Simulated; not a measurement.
All numbers below come from an electronic-structure code, DFT PBE, scalar-relativistic, plane waves, PAW. Settings: cutoff 420 eV, Γ-centred meshes spaced at most about 0.3 Å⁻¹, and about 0.25 Å⁻¹ or finer for metals (2π included), Gaussian smearing. No spin polarisation.

All energies are static (0 K, no zero-point motion).

Two forms of Ca3GeN were relaxed alike.

A.

```yaml
crystal:
  lattice:
    - [4.47173, 0.00000, 0.00000]
    - [0.00000, 4.47173, 0.00000]
    - [0.00000, 0.00000, 7.62237]
  atoms:
    - { symbol: Ca, position: [0.00000, 0.00000, 0.43044] }
    - { symbol: Ca, position: [0.00000, 0.50000, 0.05008] }
    - { symbol: Ca, position: [0.50000, 0.00000, 0.05008] }
    - { symbol: Ge, position: [0.00000, 0.00000, 0.78946] }
    - { symbol: N, position: [0.50000, 0.50000, 0.17453] }
```

B.

```yaml
crystal:
  lattice:
    - [3.84417, 0.00000, 0.00000]
    - [-1.92208, 3.32915, 0.00000]
    - [0.00000, 0.00000, 10.58919]
  atoms:
    - { symbol: Ca, position: [0.66667, 0.33333, 0.31430] }
    - { symbol: Ca, position: [0.33333, 0.66667, 0.00000] }
    - { symbol: Ca, position: [0.66667, 0.33333, 0.68570] }
    - { symbol: Ge, position: [0.00000, 0.00000, 0.50000] }
    - { symbol: N, position: [0.33333, 0.66667, 0.50000] }
```

Task: Which would you expect to be lower, and how large is the difference?

Result: B is lower, by 42 meV/atom. A has space group P4mm (No. 99), 30.5 Å³/atom and no gap on its mesh; B has space group P-6m2 (No. 187), 27.1 Å³/atom and no gap. Counting Ge or N atoms around Ca (for each partner element, those within 1.25 times its shortest distance or 1.15 times the sum of covalent radii, where it is the nearest in units of that sum or under 1.3; a plus sign parts groups by distance over the sum of covalent radii; the shortest distance is added where it exceeds 1.18 times the sum of covalent radii; a slash parts the counts of unlike sites), A has Ca 1/4 and B has Ca 3+3/6+6 from 5.7 Å. The denser one is the lower, and pressure would at first widen the difference. In A, Ca on a site of symmetry 4mm is surrounded by 1 Ge at 2.74 Å; Ge has 1 Ca at 2.74 Å and 4 Ca at 2.99 Å; N has 4 Ca at 2.43 Å; 1 more site not described. In B, Ca on a site of symmetry 3m is surrounded by 3 Ge at 2.97 Å, 3 N at 2.97 Å and 10 Ca at 3.84–4.00 Å; around Ge lie 3 N at 2.22 Å and 6 Ca at 2.97 Å; N has 3 Ge at 2.22 Å and 6 Ca at 2.97 Å; 1 more site not described. Both come from invented guesses. The lowest form computed isn't among them: it has the antiperovskite type, space group Pm-3m (No. 221), 22.4 Å³/atom, is reached from a cell as deposited in COD and lies 0.74 eV/atom below the best shown.

A magnetic state wasn't ruled out in cells without spin, among them P4mm, P-6m2. Cells relaxed within their symmetry can be saddle points. Some structure types and database cells were kept out of the candidates from the start, so a known form may be missing.
